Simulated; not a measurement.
HfH2: the effect of exact exchange

HfH2:

```
CELL_PARAMETERS angstrom
-1.73900 1.73900 2.18050
1.73900 -1.73900 2.18050
1.73900 1.73900 -2.18050
ATOMIC_POSITIONS crystal
Hf 0.00000 0.00000 0.00000
H 0.25000 0.75000 0.50000
H 0.75000 0.25000 0.50000
```

Alike in all runs:

* Program: an electronic-structure code
* Task: single point
* Functional: HSE06 form with a typed share of exact exchange
* Potentials or basis: built-in PAW
* Cutoff: 420 eV (not typed: the program's choice for these potentials)
* k mesh: 6 × 6 × 6
* Occupations: fermi-dirac, width 0.05 eV
* Spin: no spin polarisation

```csv
exact exchange,pressure (GPa)
0.4,-3.6
0.5,?
0.05,-0.8
0.1,-1.3
0.15,-1.7
0.2,-2.1
0.25,-2.5
0.3,-2.8
```

Q: What does the run with exact exchange 0.5 give?

A: Pressure -4.3 GPa.

Worked out: A straight line through the other rows of the pressure, of slope -7.85 GPa per unit of exact exchange, extrapolates to -4.4 GPa, against the run's -4.3.

Caveats: all runs use coarse meshes; the PAW data sets come from PBE, with cores solved anew for the run's functional, which leaves a small shift of forces and pressure; the thresholds are loose for stress.

Time and hardware: 8 timed runs behind this (inputs of 3 atoms) took 29 to 37 s of wall time each (median 34 s), on 2 threads of Intel Xeon at 2.7 GHz. Launch command: `dft run input.yaml --threads 2 --pin off --max-ram 5632MiB --backend cpu --events-out ev --progress --plain --runs-dir out`. The hosts were shared with other jobs. The program was a development build.
